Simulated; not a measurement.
**Mg₃Si₂H₄O₉ — 17O NMR of the central transition**

Cell: a structure deposited in the COD (listed for 753 K), its atoms then relaxed with PBE in this cell.

Space group P31m (No. 157); a = 5.3320, c = 7.3320 Å, γ = 120.00°.

```csv
site,Wyckoff,site symmetry,x,y,z
Mg,3c,..m,0.3312,0.0000,0.4608
Si,2b,3..,0.3333,0.6667,0.0781
H6,3c,..m,0.6494,0.0000,0.7258
H9,1a,3.m,0.0000,0.0000,0.1763
O10,2b,3..,0.3333,0.6667,0.2970
O12,3c,..m,0.5132,0.0000,0.9934
O15,3c,..m,0.6646,0.0000,0.5942
O18,1a,3.m,0.0000,0.0000,0.3079
```

One atom of each set is listed.

Level of theory: DFT, PBE, plane waves and PAW, scalar-relativistic, 420 eV cutoff, Γ-centred 5×5×3 k-points, Fermi–Dirac smearing 0.02 eV.

17O has I = 5/2 and Q = -25.58 mb (Pyykkö 2018); at 28.2 T its Larmor frequency is ν₀ = 162.8 MHz. Only the quadrupole interaction is simulated: positions count from each site's isotropic chemical shift, and J coupling is left out, as are shift anisotropy and dipolar coupling, which fast spinning averages.

Q: What does the 17O spectrum (fast magic-angle spinning) show for each site?

A: 

```csv
site,first shell,C_Q (MHz),η,P_Q (MHz),δ_QIS (ppm),breadth (kHz)
O10,"1 Si at 1.61 Å, 3 Mg at 2.15 Å",-3.29,0.00,3.29,-2.45,0.854
O12,"2 Si at 1.66 Å, angle 136°; also 1 H at 2.09 Å",-5.74,0.29,5.82,-7.66,2.86
O15,"1 H at 0.97 Å, 3 Mg at 2.03 Å",-7.88,0.00,7.88,-14.0,4.90
O18,"1 H at 0.96 Å, 3 Mg at 2.09 Å",-8.60,0.00,8.60,-16.7,5.83
```

δ_QIS = −(ν_Q²/30ν₀²)[I(I+1) − 3/4](1 + η²/3) × 10⁶ ppm with ν_Q = 3|C_Q|/[2I(2I−1)]; it falls as 1/B₀² in ppm, and the breadth as 1/B₀ in kHz.

An axis of threefold or higher order runs through O10 and O18, so V_zz lies along it and η is zero. At O12 V_zz runs parallel to the line that joins its two neighbours (within 1°). At O15 V_zz points along its shortest bond, to H (within 1°).

The entry's hydrogen positions were far off; the other atoms hardly move on relaxation.

The relaxation (7 steps) took 88 s of wall time (89 s of CPU time) and 0.52 GiB at its peak, on 1 thread of Intel Xeon Platinum 8375C CPU @ 2.90GHz (Ice Lake) (x86_64; 90 cores open to the job, memory cap 2.5 GiB, no GPU), a shared host with a load of 0.7 a core.
